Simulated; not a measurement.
One run on MnAu (Pm-3m): total moment held at 1.04 μB

Level of theory: DFT, PBE, all-electron LAPW, scalar-relativistic.

Command: `dft run input.yaml --threads 1 --pin off --max-ram 3072MiB --backend cpu --events-out ev --progress --plain --runs-dir out`

```yaml
crystal:
  lattice:
    - [3.20775807, 0.0, 0.0]
    - [0.0, 3.20775807, 0.0]
    - [0.0, 0.0, 3.20775807]
  atoms:
    - { symbol: Mn, position: [0.5, 0.5, 0.5], spin: 1.04 }
    - { symbol: Au, position: [0.0, 0.0, 0.0] }
magnetization:
  spin_polarized: true
  initial_magnetization: 1.04
  spin_locking: { lock_magnetization: hard }
kpoints:
  mp_grid: { grid: [9, 9, 9] }
scf:
  occupations: { method: fermi_dirac, width: 0.03 }
  lower_state_search: "off"
hamiltonian:
  xc: pbe
  pseudopotentials: { kind: all_electron, lapw: { basis_error: 0.001 } }
output:
  forces: true
  stress: true
  eigenvalues: false
```

Log:

```
settings of this run that can trade accuracy for cost: output.eigenvalues: false. Do not mix this run's numbers with those of runs without the same settings; the input reference describes each key
LAPW: plane waves up to 8.131 Å⁻¹, error target 1.0e-3 eV per atom; small_component_spin mean_spin; Mn in spheres of 1.345 Å, 15 of its electrons in bands, Dirac shells []; Au in spheres of 1.433 Å, 43 of its electrons in bands, Dirac shells [] (how accurate: hamiltonian.pseudopotentials.lapw.basis_error, Limitations)
Engine: dft
Pseudopotentials: kind: all_electron
Pseudopotential: Mn, LAPW, valence charge 15, lapw/all_electron/scalar/gaussian/Mn, Koelling and Harmon's equation, gaussian nucleus
Pseudopotential: Au, LAPW, valence charge 43, lapw/all_electron/scalar/gaussian/Au, Koelling and Harmon's equation, gaussian nucleus
Functional definition: PBE
  parameter kappa = 0.804
  parameter beta = 0.06672455060314922
  exchange = pbe_x(kappa = kappa, mu = beta*pi^2/3)
  correlation = pbe_c(beta = beta)
Crystal: 2 atoms, lattice volume = 33.007 Å³
Basis set: ecut = 251.90268031067492 eV, 305 PW (Γ), exchange–correlation at level 2
Bands: 36, of which v1, the nominal top of the filled ones, is band 29 counted from 1 (28 counted from 0)
Symmetry: 48 space group operations
Space group: Pm-3m (ITA 221), of the structure as read, at distance tolerance 3.2e-5 Å
Magnetic group: BNS 221.92 (UNI 1594), of the structure as read, at distance tolerance 3.2e-5 Å
k-points: 35 of 729
Non-local potential: Mn, projectors of the file, none
Non-local potential: Au, projectors of the file, none
Initial density: superposition of atomic densities (chi_scale 0.1, normalization cell, long waves kept (reshape's long-wave potential 0.00 eV rms))
Starting moments: Σ|m| = 1.04 μB on 1 of 2 sites
Initial wavefunctions: plane waves of lowest kinetic energy (no species holds an atomic orbital)
Functional: x = pbe(κ = 0.804, μ = 0.2195149727645171), c = pbe(β = 0.06672455060314922)
iter 1 solved again at ethr=1.71e-2 eV; its pass at ethr=1.00e-1 eV (dr2=9.94e0 eV) is discarded
SCF iter   1: F=—  HF=-548753.982370 eV  |F-HF|=—  |Δ(HF+E_count)|=         —  Δρ=6.80e-2 (↑6.80e-2 ↓5.74e-2)  dr2=9.94e0  dr2_m=1.04e-2  M=1.040 μB ∫|m|=1.287 μB  β_m=0.30  ethr=1.71e-2  ⟨swp⟩=2.0  Hψ=15355  notcnv=0
preconditioner: auto → Kerker (q_TF=auto, 2.997 Å⁻¹)  [metal: Δε(μ)=0.002 eV  Ē_g=9.227 eV  σ=0.030 eV  W_gap=0.02  n_scr=18 (ndim 8)  ℏωp=27.4 eV  f_vac=0.000  D(μ)=7.22/eV (n_scr^D=146)]
spin=Collinear: Kerker preconditioning applied to the charge; magnetization (m = ρ↑ − ρ↓) channel mixes plain (no charge-response kernel on spin).
SCF iter   2: F=—  HF=-548756.615631 eV  |F-HF|=—  |Δ(HF+E_count)|=    2.63e0  Δρ=5.00e-2 (↑5.00e-2 ↓4.80e-2)  dr2=5.16e0  dr2_m=5.57e-4  M=1.040 μB ∫|m|=1.080 μB  β_m=0.22  ethr=1.71e-2  ⟨swp⟩=2.0  Hψ=6931  notcnv=0
[...]
the basis was enlarged: its passes take 478.0 KiB over the memory plan, 2 of 2 planned eigensolver slots
[...]
the basis was enlarged: its passes take 866.4 KiB over the memory plan, 2 of 2 planned eigensolver slots
SCF iter  29: F=—  HF=-548751.575614 eV  |F-HF|=—  |Δ(HF+E_count)|=   7.96e-5  Δρ=5.28e-5 (↑2.56e-5 ↓5.28e-5)  dr2=1.53e-6  dr2_m=2.27e-7  M=1.040 μB ∫|m|=1.278 μB  β_m=0.80  ethr=1.00e-11 (applied; sched 3.28e-12)  ⟨swp⟩=4.8  Hψ=9920  notcnv=0
SCF iter  30: F=—  HF=-548751.575625 eV  |F-HF|=—  |Δ(HF+E_count)|=   1.08e-5  Δρ=8.25e-6 (↑8.25e-6 ↓7.18e-6)  dr2=5.43e-8  dr2_m=2.75e-9  M=1.040 μB ∫|m|=1.278 μB  β_m=0.77  ethr=9.37e-12 (applied; sched 3.28e-12)  ⟨swp⟩=4.2  Hψ=9413  notcnv=0
SCF iter  31: F=—  HF=-548751.575625 eV  |F-HF|=—  |Δ(HF+E_count)|=   2.58e-7  Δρ=5.87e-6 (↑3.19e-6 ↓5.87e-6)  dr2=2.59e-8  dr2_m=1.28e-9  M=1.040 μB ∫|m|=1.277 μB  β_m=0.73  ethr=8.63e-12 (applied; sched 3.28e-12)  ⟨swp⟩=3.9  Hψ=8629  notcnv=0
SCF iter  32: F=—  HF=-548751.575625 eV  |F-HF|=—  |Δ(HF+E_count)|=   2.71e-7  Δρ=4.47e-6 (↑4.47e-6 ↓4.44e-6)  dr2=5.13e-8  dr2_m=1.05e-10  M=1.040 μB ∫|m|=1.277 μB  β_m=0.56  ethr=8.16e-12 (applied; sched 3.28e-12)  ⟨swp⟩=3.4  Hψ=8351  notcnv=0
SCF iter  33: F=-548751.575625 eV  HF=-548751.575625 eV  |F-HF|=3.20e-8  |Δ(HF+E_count)|=   1.44e-8  Δρ=3.01e-6 (↑2.82e-6 ↓3.01e-6)  dr2=2.18e-8  dr2_m=1.43e-10  M=1.040 μB ∫|m|=1.277 μB  ethr=7.22e-12 (applied; sched 3.28e-12)  ⟨swp⟩=2.4  Hψ=7362  notcnv=0
SCF 1 converged in 33 iterations: F = -548751.575625 eV  dr2 = 2.18e-8
SCF converged after 33 iterations
Stability checked in part: among states of this total moment the steps that led to this state did not find it unstable. No probe was made; neither looks for a lower state of another moment (fixed_total_moment; see scf.lower_state_search)
Magnetization: 1.0400 μB (29.5200 up, 28.4800 down)
Absolute magnetization: 1.2775 μB (∫|ρ↑−ρ↓|)
Spin contamination: 0.0463 ħ² per cell (⟨S²⟩ above its minimum at these occupations)
Per-site moments (μB) at R_I (Å): [(1.1565853006912459, 1.3454965925915798), (-0.07835914767463237, 1.432503343827536)]
Free energy (F): -548751.575625 eV
Harris-Foulkes:  -548751.575625 eV  (|F-HF|=3.20e-8)
Internal energy: -548751.559775 eV  (E = F + TS)
E sigma→0 (E₀):  -548751.567700 eV
Entropy (-TS):   -0.015850 eV (-7.925 meV/atom)
Fermi energy:    19.127943 (↑ 18.888458, ↓ 19.367429) eV
--- Per-component energies (eV) ---
  E_band       = -4271.633633
  E_kinetic    = 621437.948305
  E_xc         = -11334.863028
  E_electrostatic = -1158854.645051  (all electrons and nuclei)
  E_smearing   = -0.015850  (= −TS)
  E_closure    = 0.000000  (closes the sum)
  E_atoms      = -548740.399600  (free atoms, spherical and without spin; not in F)
  Σ components = -548751.575625   (vs F -548751.575625, Δ=0.00e0)
  Basis errors (estimates in eV, not in F): energy 2.9e-4 per atom: plane waves 2.4e-4 (1.2e-4 summed), levels above the bands 1.7e-123, relativity 3.2e-8, radial functions 5.8e-5, core shells 1.7e-8; eigenvalues (radial functions only) 1.3e-6; not estimated: angular momenta, meshes, grids; target (lapw.basis_error) 1.0e-3; muffin-tin radii Mn 1.345 Å, Au 1.433 Å
--- Forces (eV/Å), atoms counted from 1 ---
  atom   1  Mn    -0.00000000    -0.00000000    -0.00000000
  atom   2  Au    -0.00000000    -0.00000000    -0.00000000
  max |Σ_I F_I| component: 5.19e-30 eV/Å
--- Stress (GPa, compression-positive) ---
      -15.873999      -0.000000       0.000000
       -0.000000     -15.873999       0.000000
        0.000000       0.000000     -15.873999
  P = ⅓ Tr σ = -15.8740 GPa (-158.740 kbar)
settings of this run that can trade accuracy for cost: output.eigenvalues: false. Do not mix this run's numbers with those of runs without the same settings; the input reference describes each key
```

Site moments (μB): Mn1 1.16, Au2 -0.08. Cell moment 1.04 μB.

The magnetic group in the log treats spin as a scalar label, without spin–orbit coupling.

The runs typed with the search for lower states off end where their start leads. Spin–orbit coupling is left out although heavy atoms are present. None of this fixes the real material's magnetic order: only patterns that fit the cell were computed, at zero temperature, with a functional that can overstate moments.

It took 67 s on 1 thread of Arm Neoverse V2, with other jobs on the host, peak memory 0.44 GiB.
